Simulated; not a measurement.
# NaFeAs (P4/nmm): band structure with BLYP

Aim: the band structure of NaFeAs with BLYP.

Everything below comes from runs of the program. Logs are shortened: lines on timing, memory, paths and dates and some standing lists are left out, and cuts for length are marked.

## (1) The crystal as given

The structure is tetragonal, space group P4/nmm (No. 129). Conventional cell: a = 3.877 Å, b = 3.877 Å, c = 7.322 Å, α = 90.00°, β = 90.00°, γ = 90.00°. Around As (site symmetry 4mm) lie 4 Fe at 2.49 Å. Fe (site symmetry -4m2) has 4 As at 2.49 Å and 4 Fe at 2.74 Å as nearest neighbours. Around Na (site symmetry 4mm) lie 5 As at 2.94 to 3.14 Å and 4 Fe at 3.26 Å.

The cell is a database's computed one.

## (2) Band structure, BLYP, collinear spin, ferromagnetic start

Contents of input.yaml:

```yaml
crystal:
  lattice:
    - [3.87676772, 0.0, 0.0]
    - [0.0, 3.87676772, 0.0]
    - [0.0, 0.0, 7.32216623]
  atoms:
    - { symbol: As, position: [0.0, 0.5, 0.78628083] }
    - { symbol: As, position: [0.5, 0.0, 0.21371917] }
    - { symbol: Fe, position: [0.5, 0.5, 0.0], spin: 3.0 }
    - { symbol: Fe, position: [0.0, 0.0, 0.0], spin: 3.0 }
    - { symbol: Na, position: [0.5, 0.0, 0.6428157] }
    - { symbol: Na, position: [0.0, 0.5, 0.3571843] }
hamiltonian:
  xc: blyp
  pseudopotentials: { kind: paw }
magnetization:
  spin_polarized: true
kpoints:
  mp_grid: { grid: [7, 7, 4] }
  band_path:
    path:
      - [[0.0, 0.0, 0.0], [0.0, 0.5, 0.0], [0.5, 0.5, 0.0], [0.0, 0.0, 0.0], [0.0, 0.0, 0.5], [0.0, 0.5, 0.5], [0.5, 0.5, 0.5], [0.0, 0.0, 0.5]]
      - [[0.0, 0.5, 0.0], [0.0, 0.5, 0.5]]
      - [[0.5, 0.5, 0.0], [0.5, 0.5, 0.5]]
    npoints: 14
scf:
  occupations: { method: fermi_dirac, width: 0.05 }
  n_extra_bands: 15
output:
  forces: true
  stress: true
  eigenvalues: true
  fatbands: true
```

Potentials or basis: built-in PAW.

Run with:

```bash
$ dft run input.yaml --threads 2 --pin off --max-ram 5632MiB --backend cpu --events-out ev --progress --plain --runs-dir out
```

Log:

```text
Warning: RAYON_NUM_THREADS=2 ignored (pool sized by the plan → 2); use --threads N
scf.n_extra_bands = 15 over 40 filled bands (N_el = 80.0): the run solves 55 bands
Engine: dft, x86_64-unknown-linux-gnu
Pseudopotentials: kind: paw
Pseudopotential: As, paw, valence charge 15, recommended cutoff 420 eV (normal), As.paw
Pseudopotential: Fe, paw, valence charge 16, recommended cutoff 420 eV (normal), Fe.paw
Pseudopotential: Na, paw, valence charge 9, recommended cutoff 420 eV (normal), Na.paw
Functional definition: BLYP
  parameter beta = 0.0042
  parameter a = 0.04918
  parameter b = 0.132
  parameter c = 0.2533
  parameter d = 0.349
  exchange = b88_x(beta = beta)
  correlation = lyp_c(a = a, b = b, c = c, d = d)
Crystal: 6 atoms, lattice volume = 110.047 Å³
Basis set: ecut = 420 eV, 2153 PW (Γ), exchange–correlation on 54×54×100 points (8 copies of the dense FFT grid, shifted against one another)
Bands: 55, of which v1, the nominal top of the filled ones, is band 40 counted from 1 (39 counted from 0)
Symmetry: 16 space group operations
Space group: P4/nmm (ITA 129), of the structure as read, at distance tolerance 4.8e-5 Å
Magnetic group: BNS 129.411 (UNI 1071), of the structure as read, at distance tolerance 4.8e-5 Å
k-points: 30 of 196
Non-local potential: As, projectors of the file, l = 0: 2, l = 1: 2, l = 2: 3, l = 3: 1
Non-local potential: Fe, projectors of the file, l = 0: 3, l = 1: 2, l = 2: 3, l = 3: 1
Non-local potential: Na, projectors of the file, l = 0: 3, l = 1: 2, l = 2: 1
PAW form: soft (Blöchl's): semilocal exchange-correlation on the pseudo side does not see the compensation charge
PAW frozen core: As, regenerated for the run's functional, and the local potential with it (the file was generated under x = pbe(κ = 0.804, μ = 0.2195149727645171), c = pbe(β = 0.06672455060314922))
PAW frozen core: Fe, regenerated for the run's functional, and the local potential with it (the file was generated under x = pbe(κ = 0.804, μ = 0.2195149727645171), c = pbe(β = 0.06672455060314922))
PAW frozen core: Na, regenerated for the run's functional, and the local potential with it (the file was generated under x = pbe(κ = 0.804, μ = 0.2195149727645171), c = pbe(β = 0.06672455060314922))
PAW one-centre angular grid: As, 590 points (default); XC on 64 Gauss nodes
PAW one-centre angular grid: Fe, 590 points (default); XC on 64 Gauss nodes
PAW one-centre angular grid: Na, 110 points (default); XC on 96 Gauss nodes
Initial density: superposition of atomic densities (chi_scale 0.1, normalization cell, long waves kept (reshape's long-wave potential 0.17 eV rms))
Starting moments: Σ|m| = 6 μB on 2 of 6 sites
[... 29 lines left out ...]
Per-site moments (μB) at R_I (Å): [(-0.0600152983596857, 1.027630495982668), (-0.06001529835968584, 1.027630495982668), (2.0223226863068655, 1.027630495982668), (2.022322686306865, 1.027630495982668), (0.00781532899109242, 1.210964188891388), (0.007815328991092227, 1.210964188891388)]
Free energy (F): -21690.313394 eV
Harris-Foulkes:  -21690.313394 eV  (|F-HF|=5.60e-8)
Internal energy: -21690.277369 eV  (E = F + TS)
E sigma→0 (E₀):  -21690.295381 eV
Entropy (-TS):   -0.036025 eV (-6.004 meV/atom)
Fermi energy:    9.922988 eV
--- Per-component energies (eV) ---
  E_band       = -1499.891161
  E_kinetic    = 1150.172028
  E_local      = -13434.472124  (includes V_loc(G=0)·N_el)
  E_nonlocal   = -679.449830
  E_hartree    = 6115.568387
  E_xc         = -464.720192
  E_vxc        = -551.354678  (∫ρ·V_xc dr)
  E_paw        = -6984.222875  (= ΣΔE_a)
  E_vpaw       = -215.903777  (= ΣTr[D̂ρ^β])
  E_aug_tail   = 0.001811  (compensation charges beyond the density's cutoff)
  E_ewald      = -7393.570718
  E_core_change = 0.416144  (= ΣΔE_core)
  E_smearing   = -0.036025  (= −TS)
  E_closure    = 0.000000  (closes the sum)
  Σ components = -21690.313394   (vs F -21690.313394, Δ=0.00e0)
--- Forces (eV/Å), atoms counted from 1 ---
  atom   1  As     0.00000000     0.00000000     0.27839143
  atom   2  As     0.00000000     0.00000000    -0.27839143
  atom   3  Fe     0.00000000     0.00000000    -0.00000000
  atom   4  Fe     0.00000000     0.00000000     0.00000000
  atom   5  Na     0.00000000     0.00000000    -0.00029190
  atom   6  Na     0.00000000     0.00000000     0.00029190
  max |Σ_I F_I| component: 4.16e-17 eV/Å
--- Stress (GPa, compression-positive) ---
        0.415404       0.000000       0.000000
        0.000000       0.415404       0.000000
        0.000000       0.000000       0.285141
  P = ⅓ Tr σ = 0.3720 GPa (3.720 kbar)
--- Band table (eV; the first three rows and the last of 60) ---
  k-point 0 ↑: bands = ["-77.9329", "-77.9161", "-44.2255", "-44.2255", "-44.1433", "-44.1433", "-43.8650", "-43.8466", "-42.6700", "-42.6660", "-25.3679", "-25.3669", "-25.3613", "-25.3611", "-25.3453", "-25.3453", "-25.3453", "-25.3453", "-25.3284", "-25.3283", "-14.7761", "-14.7761", "-14.7556", "-14.7551", "-14.7551", "-14.7315", "-1.9709", "-1.0211", "4.7451", "5.6185", "6.3618", "6.3618", "6.8730", "7.6656", "7.6656", "8.0812", "8.3936", "8.4490", "9.2827", "9.2827", "9.4708", "10.0060", "11.3140", "11.6138", "11.6138", "13.8215", "14.4270", "15.1170", "15.8713", "15.8713", "15.8819", "18.4223", "19.1848", "19.2739", "20.4106"]
  k-point 1 ↑: bands = ["-77.9329", "-77.9161", "-44.2255", "-44.2255", "-44.1433", "-44.1433", "-43.8650", "-43.8466", "-42.6700", "-42.6660", "-25.3679", "-25.3669", "-25.3613", "-25.3611", "-25.3454", "-25.3454", "-25.3453", "-25.3453", "-25.3284", "-25.3283", "-14.7762", "-14.7762", "-14.7554", "-14.7551", "-14.7551", "-14.7317", "-1.9295", "-1.0842", "4.9160", "5.5378", "6.3571", "6.3571", "6.8730", "7.6748", "7.6748", "8.1646", "8.3976", "8.4490", "9.2524", "9.3062", "9.3062", "9.4708", "11.5112", "11.5112", "12.2883", "13.8151", "14.4030", "15.0126", "15.4825", "16.2801", "16.2801", "18.2427", "18.9551", "19.2311", "19.2311"]
  k-point 2 ↑: bands = ["-77.9329", "-77.9161", "-44.2255", "-44.2255", "-44.1433", "-44.1433", "-43.8650", "-43.8466", "-42.6700", "-42.6660", "-25.3679", "-25.3669", "-25.3613", "-25.3611", "-25.3454", "-25.3454", "-25.3453", "-25.3453", "-25.3284", "-25.3283", "-14.7762", "-14.7762", "-14.7552", "-14.7551", "-14.7551", "-14.7320", "-1.8817", "-1.1535", "5.2563", "5.2904", "6.3524", "6.3524", "6.8730", "7.6840", "7.6840", "8.4016", "8.4490", "8.4621", "8.5468", "9.3312", "9.3312", "9.4708", "11.4127", "11.4127", "13.4553", "13.4587", "14.3738", "14.9291", "15.0651", "16.9470", "16.9470", "17.5615", "18.2054", "18.2054", "19.7626"]
  k-point 29 ↓: bands = ["-75.6105", "-75.6096", "-42.6647", "-42.6645", "-41.9074", "-41.9028", "-41.8001", "-41.7955", "-41.7917", "-41.7907", "-25.3759", "-25.3758", "-25.3757", "-25.3756", "-25.3560", "-25.3560", "-25.3548", "-25.3547", "-25.3370", "-25.3370", "-14.7891", "-14.7887", "-14.7624", "-14.7598", "-14.7395", "-14.7375", "-0.6331", "-0.5857", "5.3960", "5.4688", "6.7550", "6.9703", "7.4331", "7.6403", "8.6719", "8.7638", "8.8978", "8.9653", "10.2867", "10.3983", "10.5663", "10.5770", "11.2872", "11.3319", "13.4886", "14.2235", "14.6395", "15.1260", "15.1654", "15.6594", "16.1161", "16.4312", "21.9572", "21.9603", "22.2336"]
```

Run time: 22 s. Hardware: 2 threads of Intel Xeon 6975P-C (Granite Rapids), shared host; peak memory 0.93 GiB.

Results:

| Item | Value |
| --- | --- |
| Free energy | -21690.3134 eV |
| Pressure | 0.4 GPa |
| Largest force | 0.278 eV/Å |
| Band gap on the k mesh | none (metal or under the smearing width) |
| Net moment | 4.02 μB per cell |
| Absolute moment | 4.47 μB per cell |
| Site moments | As -0.06; Fe +2.02; Na +0.01 μB |

Forces in eV/Å, atoms in the order of the input:
```
As   0.000  0.000  0.278
As   0.000  0.000 -0.278
Fe   0.000  0.000  0.000
Fe   0.000  0.000  0.000
Na   0.000  0.000  0.000
Na   0.000  0.000  0.000
```

Levels at the corners of the path, in eV from the Fermi level:
Spin up:
```
point  band 39  band 40  band 41  band 42  band 43  band 44  band 45  band 46
    Γ    -0.64    -0.64    -0.45     0.08     1.39     1.69     1.69     3.90
    X    -1.74    -1.74    -0.56    -0.56     1.15     1.15     4.22     4.22
    M    -1.76    -1.76    -1.51    -1.51    -0.14    -0.14     2.91     2.91
    Γ    -0.64    -0.64    -0.45     0.08     1.39     1.69     1.69     3.90
    Z    -1.38    -0.59    -0.59    -0.45     1.49     1.49     3.53     3.54
    R    -1.77    -1.77     0.14     0.14     1.16     1.16     2.11     2.11
    A    -1.86    -1.86    -1.51    -1.51    -0.01    -0.01     4.02     4.02
    Z    -1.38    -0.59    -0.59    -0.45     1.49     1.49     3.53     3.54
    X    -1.74    -1.74    -0.56    -0.56     1.15     1.15     4.22     4.22
    R    -1.77    -1.77     0.14     0.14     1.16     1.16     2.11     2.11
    M    -1.76    -1.76    -1.51    -1.51    -0.14    -0.14     2.91     2.91
    A    -1.86    -1.86    -1.51    -1.51    -0.01    -0.01     4.02     4.02
```
Spin down:
| point | band 34 | band 35 | band 36 | band 37 | band 38 | band 39 | band 40 | band 41 | band 42 | band 43 |
| --- | --- | --- | --- | --- | --- | --- | --- | --- | --- | --- |
| Γ | -1.65 | -1.65 | -0.80 | -0.28 | 0.60 | 0.88 | 0.88 | 1.12 | 1.16 | 1.60 |
| X | -2.09 | -0.59 | -0.59 | -0.39 | -0.39 | 0.03 | 0.03 | 0.83 | 0.83 | 2.01 |
| M | -2.35 | -1.29 | -1.29 | -1.09 | -1.09 | 0.38 | 0.38 | 0.66 | 0.66 | 1.16 |
| Γ | -1.65 | -1.65 | -0.80 | -0.28 | 0.60 | 0.88 | 0.88 | 1.12 | 1.16 | 1.60 |
| Z | -1.60 | -1.60 | -0.58 | -0.30 | -0.26 | 0.90 | 0.90 | 1.12 | 1.16 | 2.38 |
| R | -2.09 | -0.59 | -0.59 | -0.48 | -0.48 | 0.02 | 0.02 | 1.38 | 1.38 | 2.03 |
| A | -2.40 | -1.23 | -1.23 | -1.07 | -1.07 | 0.33 | 0.33 | 0.66 | 0.66 | 1.36 |
| Z | -1.60 | -1.60 | -0.58 | -0.30 | -0.26 | 0.90 | 0.90 | 1.12 | 1.16 | 2.38 |
| X | -2.09 | -0.59 | -0.59 | -0.39 | -0.39 | 0.03 | 0.03 | 0.83 | 0.83 | 2.01 |
| R | -2.09 | -0.59 | -0.59 | -0.48 | -0.48 | 0.02 | 0.02 | 1.38 | 1.38 | 2.03 |
| M | -2.35 | -1.29 | -1.29 | -1.09 | -1.09 | 0.38 | 0.38 | 0.66 | 0.66 | 1.16 |
| A | -2.40 | -1.23 | -1.23 | -1.07 | -1.07 | 0.33 | 0.33 | 0.66 | 0.66 | 1.36 |

Caveat: only a ferromagnetic start was run, and an antiferromagnetic order may lie lower in energy; the PAW data sets come from PBE, with cores solved anew for the run's functional, which leaves a small shift of forces and pressure.
